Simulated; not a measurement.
The cell is COD entry 1538844, as deposited and not checked against the literature; nothing was relaxed.

An input for LaP and the output that it gave: DFT, PBE, all-electron LAPW, scalar-relativistic.

Command: `dft run input.yaml --threads 1 --pin off --max-ram 2048MiB --backend cpu --events-out ev --progress --plain --runs-dir out` The run took 19 s on 1 thread of Arm Neoverse V1, on a shared host, peak memory 0.29 GiB.

```yaml
crystal:
  lattice:
    - [0.0, 3.0125, 3.0125]
    - [3.0125, 0.0, 3.0125]
    - [3.0125, 3.0125, 0.0]
  atoms:
    - { symbol: La, position: [0.0, 0.0, 0.0] }
    - { symbol: P, position: [0.5, 0.5, 0.5] }
kpoints:
  mp_grid: { grid: [10, 10, 10] }
  band_path:
    path:
      - [0.0, 0.0, 0.0]
      - [0.5, 0.0, 0.5]
      - [0.625, 0.25, 0.625]
      - [0.375, 0.375, 0.75]
      - [0.0, 0.0, 0.0]
      - [0.5, 0.5, 0.5]
      - [0.5, 0.25, 0.75]
      - [0.5, 0.0, 0.5]
    npoints: 14
scf:
  occupations: { method: fermi_dirac, width: 0.03 }
hamiltonian:
  xc: pbe
  pseudopotentials: { kind: all_electron, lapw: { basis_error: 0.001 } }
output:
  forces: true
  stress: true
  eigenvalues: true
  fatbands: true
  populations: true
  dos: { projected: true, de: 0.2, e_range: [-14, 8] }
```

The log:

```
La: projections on atomic orbitals take those of the free atom 1s2 2s2 2p6 3s2 3p6 3d10 4s2 4p6 4d10 4f0 5s2 5p6 5d1 6s2, of charge +0.00 (hamiltonian.pseudopotentials.projection_atoms)
P: projections on atomic orbitals take those of the free atom 1s2 2s2 2p6 3s2 3p3, of charge +0.00 (hamiltonian.pseudopotentials.projection_atoms)
LAPW: plane waves up to 6.313 Å⁻¹, error target 1.0e-3 eV per atom; small_component_spin mean_spin; P in spheres of 1.350 Å, 13 of its electrons in bands, Dirac shells []; La in spheres of 1.662 Å, 29 of its electrons in bands, Dirac shells []
Engine: dft
Pseudopotentials: kind: all_electron
Pseudopotential: La, LAPW, valence charge 29, Koelling and Harmon's equation, gaussian nucleus
Pseudopotential: P, LAPW, valence charge 13, Koelling and Harmon's equation, gaussian nucleus
Functional definition: PBE
  parameter kappa = 0.804
  parameter beta = 0.06672455060314922
  exchange = pbe_x(kappa = kappa, mu = beta*pi^2/3)
  correlation = pbe_c(beta = beta)
Crystal: 2 atoms, lattice volume = 54.678 Å³
Basis set: ecut = 151.86149868828932 eV, 259 PW (Γ), exchange–correlation at level 2
Bands: 26, of which v1, the nominal top of the filled ones, is band 21 counted from 1 (20 counted from 0)
Symmetry: 48 space group operations
Space group: Fm-3m (ITA 225), of the structure as read, at distance tolerance 3.8e-5 Å
k-points: 47 of 1000
Non-local potential: La, projectors of the file, none
Non-local potential: P, projectors of the file, none
Initial density: superposition of atomic densities (chi_scale 0.1, normalization cell, long waves kept (reshape's long-wave potential 0.00 eV rms))
Initial wavefunctions: plane waves of lowest kinetic energy (no species holds an atomic orbital)
Functional: x = pbe(κ = 0.804, μ = 0.2195149727645171), c = pbe(β = 0.06672455060314922)
iter 1 solved again at ethr=3.06e-3 eV; its pass at ethr=1.00e-1 eV (dr2=1.28e0 eV) is discarded
SCF iter   1: F=—  HF=-240420.672935 eV  |F-HF|=—  |Δ(HF+E_count)|=         —  Δρ=3.21e-2  dr2=1.28e0  ethr=3.06e-3  ⟨swp⟩=2.0  Hψ=7956  notcnv=0
preconditioner: auto → none  [insulator: Δε(μ)=0.408 eV  Ē_g=11.309 eV  σ=0.030 eV  W_gap=1.00  n_scr=14 (ndim 8)  ℏωp=18.8 eV  f_vac=0.000  D(μ)=0.00/eV (n_scr^D=0)  ε∞_Penn≈3.8]
iter 2 solved again at ethr=1.97e-4 eV; its pass at ethr=3.05e-3 eV (dr2=8.28e-2 eV) is discarded
SCF iter   2: F=—  HF=-240420.429993 eV  |F-HF|=—  |Δ(HF+E_count)|=   2.43e-1  Δρ=9.97e-3  dr2=8.29e-2  ethr=1.97e-4  ⟨swp⟩=2.0  Hψ=6750  notcnv=0
SCF iter   3: F=—  HF=-240420.359213 eV  |F-HF|=—  |Δ(HF+E_count)|=   7.08e-2  Δρ=5.72e-3  dr2=3.20e-2  ethr=1.97e-4  ⟨swp⟩=3.0  Hψ=4510  notcnv=0
SCF iter   4: F=—  HF=-240420.361411 eV  |F-HF|=—  |Δ(HF+E_count)|=         —  Δρ=1.42e-3  dr2=1.54e-3  ethr=7.63e-5  ⟨swp⟩=2.0  Hψ=4104  notcnv=0
the basis was enlarged: its passes take 378.4 KiB over the memory plan, 1 of 1 planned eigensolver slots
SCF iter   5: F=—  HF=-240420.361759 eV  |F-HF|=—  |Δ(HF+E_count)|=   3.48e-4  Δρ=1.79e-4  dr2=1.59e-5  ethr=3.68e-6  ⟨swp⟩=2.1  Hψ=4004  notcnv=0
SCF iter   6: F=—  HF=-240420.361777 eV  |F-HF|=—  |Δ(HF+E_count)|=   1.81e-5  Δρ=2.76e-5  dr2=3.05e-7  ethr=3.80e-8  ⟨swp⟩=3.0  Hψ=4145  notcnv=0
SCF iter   7: F=-240420.361778 eV  HF=-240420.361778 eV  |F-HF|=2.09e-8  |Δ(HF+E_count)|=   8.38e-7  Δρ=4.69e-6  dr2=7.58e-9  ethr=7.26e-10  ⟨swp⟩=3.0  Hψ=4215  notcnv=0
SCF 1 converged in 7 iterations: F = -240420.361778 eV  dr2 = 7.58e-9
NSCF: frozen V_eff on 99 k-points
SCF converged after 7 iterations
Free energy (F): -240420.361778 eV
Harris-Foulkes:  -240420.361778 eV  (|F-HF|=2.09e-8)
Internal energy: -240420.361164 eV  (E = F + TS)
E sigma→0 (E₀):  -240420.361471 eV
Entropy (-TS):   -0.000613 eV (-0.307 meV/atom)
Fermi energy:    11.389062 eV
--- Per-component energies (eV) ---
  E_band       = -3368.827457
  E_kinetic    = 256174.583424
  E_xc         = -6182.686272
  E_electrostatic = -490412.258317  (all electrons and nuclei)
  E_smearing   = -0.000613  (= −TS)
  E_closure    = 0.000000  (closes the sum)
  E_atoms      = -240406.980685  (free atoms, spherical and without spin; not in F)
  Σ components = -240420.361778   (vs F -240420.361778, Δ=0.00e0)
  Basis errors (estimates in eV, not in F): energy 3.8e-4 per atom: plane waves 3.4e-4 (1.9e-4 summed), levels above the bands 2.0e-41, relativity 1.6e-8, radial functions 4.1e-5, core shells 4.7e-12; eigenvalues (radial functions only) 1.8e-6; not estimated: angular momenta, meshes, grids; target (lapw.basis_error) 1.0e-3; muffin-tin radii P 1.350 Å, La 1.662 Å
--- Forces (eV/Å), atoms counted from 1 ---
  atom   1  La    -0.00000000     0.00000000    -0.00000000
  atom   2  P      0.00000000    -0.00000000    -0.00000000
  max |Σ_I F_I| component: 4.60e-31 eV/Å
--- Stress (GPa, compression-positive) ---
        1.054870       0.000000       0.000000
        0.000000       1.054870      -0.000000
        0.000000      -0.000000       1.054870
  P = ⅓ Tr σ = 1.0549 GPa (10.549 kbar)
--- Band table (eV; the first three rows and the last of 47) ---
  k-point 0: bands = ["-247.1371", "-180.7203", "-180.7203", "-180.7203", "-155.1590", "-105.6327", "-105.6327", "-105.6327", "-84.7198", "-84.7198", "-84.7198", "-84.6991", "-84.6991", "-20.3641", "-3.8863", "-3.8863", "-3.8863", "2.2158", "11.4715", "11.4715", "11.4715", "13.1795", "13.1795", "13.1795", "14.0146", "14.0246"]
  k-point 1: bands = ["-247.1371", "-180.7203", "-180.7203", "-180.7203", "-155.1590", "-105.6327", "-105.6327", "-105.6327", "-84.7198", "-84.7198", "-84.7198", "-84.6991", "-84.6991", "-20.3595", "-3.9612", "-3.8912", "-3.8912", "2.3515", "11.0122", "11.1784", "11.1784", "13.1750", "13.3155", "13.3155", "14.1560", "14.1838"]
  k-point 2: bands = ["-247.1371", "-180.7203", "-180.7203", "-180.7203", "-155.1590", "-105.6327", "-105.6327", "-105.6327", "-84.7198", "-84.7198", "-84.7198", "-84.6991", "-84.6991", "-20.3474", "-4.1464", "-3.9041", "-3.9041", "2.7070", "10.1052", "10.6279", "10.6279", "13.2244", "13.6344", "13.6344", "14.3388", "14.3388"]
  k-point 46: bands = ["-247.1371", "-180.7203", "-180.7203", "-180.7203", "-155.1590", "-105.6327", "-105.6327", "-105.6327", "-84.7198", "-84.7198", "-84.7198", "-84.6991", "-84.6991", "-20.3002", "-4.2840", "-4.1908", "-4.1344", "2.9517", "9.8402", "10.4049", "10.4545", "13.1500", "13.9296", "14.3396", "14.3678", "14.4060"]
--- Löwdin populations: 2 sites ---
  site symbol       q [e]
     0     La     56.5275
     1      P     15.4463
  spilling = 0.000364 (of n_electrons = 72.000000)
```
